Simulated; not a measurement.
# The polar optical mode of RbCl at 3 GPa, worked through

Theory: DFT PBEsol, scalar-relativistic, plane waves, PAW. Settings: 420 eV plane-wave cutoff, Γ-centred 6×6×6 mesh, fixed occupations. No spin polarisation. Phonons by linear response, acoustic sum rule imposed.

The cell, relaxed at 3 GPa:
```
CELL_PARAMETERS angstrom
3.74452 0.00000 0.00000
0.00000 3.74452 0.00000
0.00000 0.00000 3.74452
ATOMIC_POSITIONS crystal
Rb 0.00000 0.00000 0.00000
Cl 0.50000 0.50000 0.50000
```

Linear response gives ν_TO = 136.7 cm⁻¹, Born charges ±1.237 e (positive on Rb) and ε∞ = 2.925. The primitive cell holds 52.504 Å³, and the masses are 85.468 and 35.450 amu.

Question: Find ν_LO and the static dielectric constant.

Answer: The long-wave field adds a restoring force: ω_LO² − ω_TO² = Z*²e²/(ε_vac ε∞ μV). In these units ν_LO² − ν_TO² = 4.92064×10⁷ Z*²/(μ V ε∞) cm⁻², with μ = m₁m₂/(m₁ + m₂) = 25.057 amu: 19570 cm⁻². So ν_LO = √(136.7² + 19570) = 195.6 cm⁻¹, and the run gives 195.6. Lyddane–Sachs–Teller then gives ε0 = ε∞ (ν_LO/ν_TO)² = 5.99, against 5.99 in the run (it forms both from the same three quantities, so the match checks the arithmetic only). Between ν_TO and ν_LO the dielectric function is negative and an undamped crystal reflects fully: a reststrahlen band from 51.1 to 73.2 μm.

Question: What do the Clausius–Mossotti polarisability and the Szigeti charge come to?

Answer: With the Lorentz local field, α = (3V/4π)(ε∞ − 1)/(ε∞ + 2) = 4.90 Å³ for the pair, and e_S = 3Z*/(ε∞ + 2) = 0.75 e. The Born charge includes the electrons' response to the dipole's own local field, and e_S takes that enhancement out. The Lorentz field assumes point-like polarisable ions, a fair picture at this small ε∞.

Question: How strongly does a slow electron couple to the LO mode?

Answer: For one isotropic parabolic band, Fröhlich's constant is α_F = (1/ε∞ − 1/ε0) √(m* Ry/ħω_LO), with Ry = 13.606 eV, ħω_LO = 24.3 meV and m* in free-electron masses: α_F = 0.1749 × 23.69 × √m* = 4.14 √m*. The band mass isn't part of this run; for m* = 0.1, 0.3 and 1 it gives 1.31, 2.27, 4.14. In weak coupling the polaron lies α_F ħω_LO below the band edge (55 meV at m* = 0.3) with a mass m*(1 + α_F/6); past α_F of about 5 or 6 that expansion fails. A semilocal functional's ε∞ tends to be too large, which taken alone lowers α_F.

This CsCl-type form isn't the usual stable structure of the compound at low pressure.

The PBEsol phonon run behind this needed 7.9 s of wall time on one thread (processor not recorded). The program was a development build.
